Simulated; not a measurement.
## TaRu: a sublattice moved along a line

The calculation used DFT r2SCAN, scalar-relativistic, plane waves, PAW. Settings: plane waves to 500 eV, k-mesh 18×18×12 (Γ-centred), Gaussian smearing 0.15 eV. Spin–orbit coupling is left out, which can shift energies with elements as heavy as these. No spin polarisation. Energies are free energies at this smearing, counted from the undisturbed cell; pressure is positive in compression.

Zero of the scan (as given, not relaxed at this level; it stands at -5.2 GPa, and it needn't be the usual structure):

```yaml
crystal:
  lattice:
    - [1.65412, -2.34161, 0.00000]
    - [1.65412, 2.34161, 0.00000]
    - [0.00000, 0.00000, 4.16242]
  atoms:
    - { symbol: Ta, position: [0.50000, 0.50000, 0.50000] }
    - { symbol: Ru, position: [0.00000, 0.00000, 0.00000] }
```

Every Ta atom is moved by x along the Cartesian unit vector (0.707, 0.707, 0.000); the cell and all other atoms stay fixed. The cell is metallic on the mesh throughout.

```
  x (Å)  ΔE (meV/cell)
-0.3000          183.7
-0.1500           47.8
 0.0000            0.0
 0.2250          106.2
```

(1) Predict the force along x on the moved atoms (eV/Å) at each point.

Answers

(1)
```
  x (Å) force along x on the moved atoms (eV/Å)
-0.3000                                     1.14
-0.1500                                     0.63
 0.0000                                     0.00
 0.2250                                    -0.92
```

Time and hardware: 4 of the runs behind this (r2SCAN single point; inputs of 2 atoms) needed 98 s to 4.3 min of wall time each, on one thread of Intel Xeon at 2.5 GHz (Skylake/Cascade Lake). Launch command: `dft run input.yaml --threads 1 --pin off --max-ram 2560MiB --backend cpu --events-out ev --progress --plain --runs-dir out`. The hosts were shared, and the program was a development build.
